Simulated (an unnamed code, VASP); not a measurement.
# One calculation of AgBr, two programs

File INCAR:

```
PREC = Accurate ; ENCUT = 520
EDIFF = 1E-7 ; ISMEAR = 0
SIGMA = 0.1 ; LREAL = False
LASPH = True ; NELM = 100
ALGO = Normal ; ISIF = 2
LWAVE = False ; LCHARG = False
GGA = PE ; IVDW = 12
NBANDS = 16
```

KPOINTS

```
regular mesh
0
Gamma
  6 6 6
```

Contents of POSCAR:

```
AgBr
1.0
    3.6040670000      0.0000000000      0.0000000000
    0.0000000000      3.6040670000      0.0000000000
    0.0000000000      0.0000000000      3.6040670000
Ag Br
1 1
Direct
    0.0000000000      0.0000000000      0.0000000000
    0.5000000000      0.5000000000      0.5000000000
```

Input for the unnamed code:

```yaml
crystal:
  lattice:
    - [3.604067, 0.0, 0.0]
    - [0.0, 3.604067, 0.0]
    - [0.0, 0.0, 3.604067]
  atoms:
    - { symbol: Ag, position: [0.0, 0.0, 0.0] }
    - { symbol: Br, position: [0.5, 0.5, 0.5] }
basis:
  ecutwfc: 420
kpoints:
  mp_grid: { grid: [6, 6, 6] }
hamiltonian:
  xc: pbe
  dispersion: d3bj
scf:
  occupations: { method: gaussian, width: 0.1 }
output:
  forces: true
  stress: true
  eigenvalues: true
```

Measurements of this composition are mostly on another form, of space group No. 225.

Alike in both runs: task single point; functional PBE; dispersion D3(BJ); k mesh 6 × 6 × 6; occupations gaussian, width 0.1 eV; no spin polarisation.

|  | VASP | unnamed code |
| --- | --- | --- |
| version | VASP 6.6.1 | unnamed code |
| potentials or method | VASP PAW PBE potentials, release 64 (Ag, Br) | scalar-relativistic, plane waves, PAW |
| plane-wave cutoff (eV) | 520 | 420 |
| valence electrons in the cell | 18 | 26 |

```csv
,VASP,unnamed code,unnamed code less VASP
gap on the k mesh at the Fermi level (eV),none,none,-
pressure (GPa),-2.7,-2.7,+0.04
```

A gap of «none» marks a metal or a gap that the smearing closes. With one functional, cell and mesh, what is left measures potentials, basis and numerics. The two sets of potentials don't hold the same shells in valence.

Caveats: pairwise dispersion overbinds metals, which lowers pressure and volume.

Run times:

|  | unnamed code | VASP |
| --- | --- | --- |
| wall time | 1.3 s | not given |
| run on | 1 thread | 1 core |
| processor | not recorded | Intel Xeon 6975P-C (Granite Rapids) |
| launch command | `dft run input.yaml --threads 1 --pin off --max-ram 1228MiB --backend cpu --events-out ev --progress --plain --runs-dir out` | `mpirun -np 1 vasp_std > vasp.out` |

Each run was timed once on a shared host, so it is rough. A run may also have computed things that aren't shown. The unnamed code was a development build.
